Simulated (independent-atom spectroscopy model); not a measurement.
Simulated ion backscattering from a thin film (Rutherford cross sections with L'Ecuyer screening, mean atomic weights, no energy loss or resonances); ideal resolution, and atoms about as light as the ion give no peak. Conditions: 3 MeV ⁷Li ions, scattering angle 165°.

Q: Which composition gives this spectrum?

```csv
energy (keV),relative intensity
2074,12.8
2413,100.0
```

In this model the signal per atom, relative to the largest, is 0.385 for the peak at 2074, 1.00 for the peak at 2413.

A. As₃I
B. As₂I
C. AsI₃
D. As₂I₃

A: C. Assignments: 2074 As, 2413 I. Intensity over signal per atom gives As 12.8/0.385 ≈ 33, I 100.0/1.00 ≈ 100, in the ratio 1 : 3.
